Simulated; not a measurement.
## CaB2H8O8: O-17 NMR of the central transition

Cell: a Materials Project structure (computed, not necessarily an observed phase).

Space group P-1 (No. 2); a = 5.6398, b = 7.6535, c = 7.8652 Å, α = 64.91°, β = 73.03°, γ = 71.34°.

| site | Wyckoff | site symmetry | x | y | z |
| --- | --- | --- | --- | --- | --- |
| Ca | 2i | 1 | 0.1500 | 0.2331 | 0.8242 |
| B3 | 2i | 1 | 0.8211 | 0.0332 | 0.7644 |
| B5 | 2i | 1 | 0.4093 | 0.4257 | 0.2862 |
| H7 | 2i | 1 | 0.4515 | 0.0480 | 0.2942 |
| H9 | 2i | 1 | 0.6247 | 0.2094 | 0.9237 |
| H11 | 2i | 1 | 0.9200 | 0.2756 | 0.5446 |
| H13 | 2i | 1 | 0.1263 | 0.7992 | 0.7835 |
| H15 | 2i | 1 | 0.5882 | 0.1536 | 0.4455 |
| H17 | 2i | 1 | 0.6674 | 0.5353 | 0.0488 |
| H19 | 2i | 1 | 0.5488 | 0.6027 | 0.4623 |
| H21 | 2i | 1 | 0.8588 | 0.6431 | 0.7902 |
| O23 | 2i | 1 | 0.5843 | 0.0744 | 0.6976 |
| O25 | 2i | 1 | 0.7634 | 0.0904 | 0.9360 |
| O27 | 2i | 1 | 0.0054 | 0.1435 | 0.6186 |
| O29 | 2i | 1 | 0.0593 | 0.1799 | 0.1675 |
| O31 | 2i | 1 | 0.5564 | 0.2213 | 0.3138 |
| O33 | 2i | 1 | 0.4170 | 0.4349 | 0.8349 |
| O35 | 2i | 1 | 0.3083 | 0.4529 | 0.4712 |
| O37 | 2i | 1 | 0.1981 | 0.4757 | 0.1875 |

One atom of each set is listed.

All values are calculated (DFT, r2SCAN, plane waves and PAW, scalar-relativistic, 500 eV cutoff, Γ-centred 4×4×3 k-points, Fermi–Dirac smearing 0.02 eV), not measured.

O-17 has I = 5/2 and Q = -25.58 mb (Pyykkö 2018); at 35.2 T its Larmor frequency is ν₀ = 203.3 MHz. Only the quadrupole interaction is simulated: positions count from each site's isotropic chemical shift, and J coupling is left out, as are shift anisotropy and dipolar coupling, which fast spinning averages.

Question: Give C_Q, η, the quadrupolar product P_Q = |C_Q|(1 + η²/3)^½, the second-order isotropic shift and the breadth of the pattern (fast magic-angle spinning) for each O site.

Answer: 

```csv
site,first shell,C_Q (MHz),η,P_Q (MHz),δ_QIS (ppm),breadth (kHz)
O23,"1 H at 0.99 Å, 1 B at 1.47 Å, angle 112°; also 1 H at 1.81 Å, 1 Ca at 2.48 Å",-6.56,0.85,7.31,-7.75,3.55
O25,"1 H at 0.98 Å, 1 B at 1.51 Å, angle 111°; also 2 Ca at 2.39–2.51 Å",-6.58,0.75,7.18,-7.48,3.47
O27,"1 H at 0.97 Å, 1 B at 1.47 Å, angle 111°; also 1 Ca at 2.41 Å",-7.94,0.70,8.57,-10.7,4.98
O29,"1 H at 0.99 Å, 1 B at 1.47 Å, angle 110°; also 1 H at 1.74 Å, 1 Ca at 2.47 Å",-6.36,0.84,7.07,-7.27,3.33
O31,"1 H at 0.98 Å, 1 B at 1.47 Å; also 2 H at 1.69–1.71 Å",-6.72,0.77,7.36,-7.86,3.64
O33,"1 H at 0.98 Å, 1 B at 1.51 Å, angle 108°; also 1 H at 1.73 Å, 1 Ca at 2.52 Å",-6.66,0.93,7.56,-8.30,3.74
O35,"1 H at 0.97 Å, 1 B at 1.48 Å, angle 106°; also 2 H at 2.01–2.04 Å, 1 Ca at 2.62 Å",-7.39,0.91,8.35,-10.1,4.58
O37,"1 H at 0.99 Å, 1 B at 1.47 Å, angle 112°; also 1 H at 1.82 Å, 1 Ca at 2.44 Å",-6.55,0.75,7.13,-7.39,3.43
```

δ_QIS = −(ν_Q²/30ν₀²)[I(I+1) − 3/4](1 + η²/3) × 10⁶ ppm with ν_Q = 3|C_Q|/[2I(2I−1)]; it falls as 1/B₀² in ppm, and the breadth as 1/B₀ in kHz.

Timing: the run behind this (38 atoms in its input) needed 2.3 min (wall time) on one thread of Arm Neoverse V2. Command: `dft run input.yaml --threads 1 --pin off --max-ram 2560MiB --backend cpu --events-out ev --progress --plain --runs-dir out`. The host was shared, and the program was a development build.
